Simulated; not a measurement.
Runs of the program on HfS2. It takes space group P-3m1 (No. 164, trigonal). The conventional cell has a = 3.640 Å, b = 3.640 Å, c = 6.056 Å, α = 90.00°, β = 90.00°, γ = 120.00°. Around Hf (site symmetry -3m) lie 6 S at 2.54 Å. S (site symmetry 3m) is surrounded by 3 Hf at 2.54 Å. The cell is a database's computed one.

```csv
task,level,spin,cell,k mesh,points for each segment of the path,gap on the mesh (eV),pressure (GPa),largest force (eV/Å)
relaxation of cell and atoms,RPBE,off,relaxed,8 × 8 × 5,-,(b),0.0,0.01
band structure,PBEsol,"SOC, no magnetisation",as given,6 × 6 × 4,14,(c),-1.5,0.03
band structure,RPBE,off,as given,8 × 8 × 5,14,1.27,4.2,0.33
single point,PBE,off,"atoms moved at random, drawn with an rms of 0.05 Å",8 × 8 × 5,-,1.13,0.4,0.95
single point,PBE,off,as given,8 × 8 × 5,-,1.20,(a),0.22
```

Alike in all rows: potentials or basis built-in PAW; cutoff (eV) 420; smearing fermi-dirac 0.05 eV.

Problem. Fill in the values left out.

Solution. (a) 1.9; (b) 1.43; (c) 1.05.

Caveats: spin-orbit coupling is left out, which moves the levels of the heavy elements (some runs); odd divisions of the mesh miss points on the zone boundary, where band edges often lie, so the gap on the mesh can be too wide (some runs); the PAW data sets come from PBE, with cores solved anew for the run's functional, which leaves a small shift of forces and pressure (some runs); this functional lacks dispersion, which binds the layers, so the pressure and a relaxed spacing across them are unreliable (some runs); the plane-wave basis is chosen anew once the cell has moved, so the energies of steps on either side of that aren't comparable (some runs); this functional lacks dispersion, which binds the layers, so the pressure and a relaxed spacing across them are unreliable, and here the layers came unbound (some runs).

A k mesh can miss the band edges, and rows without SOC leave out spin-orbit coupling on Hf.

Wall-clock times with 3 atoms in the input: RPBE band structure, 4 s on 2 threads; PBE single point (2 runs), 3.2 to 24 s each on one thread; RPBE cell relaxation, 22 s on 2 threads; PBEsol band structure with spin-orbit coupling, 47 s on 2 threads. They ran on Arm Neoverse V2 or Intel Xeon at 2.3 GHz. Launch command of the longest: `dft run input.yaml --threads 2 --pin off --max-ram 5632MiB --backend cpu --events-out ev --progress --plain --runs-dir out`. Each time covers all that its run computed. The hosts were shared, and the program was a development build.
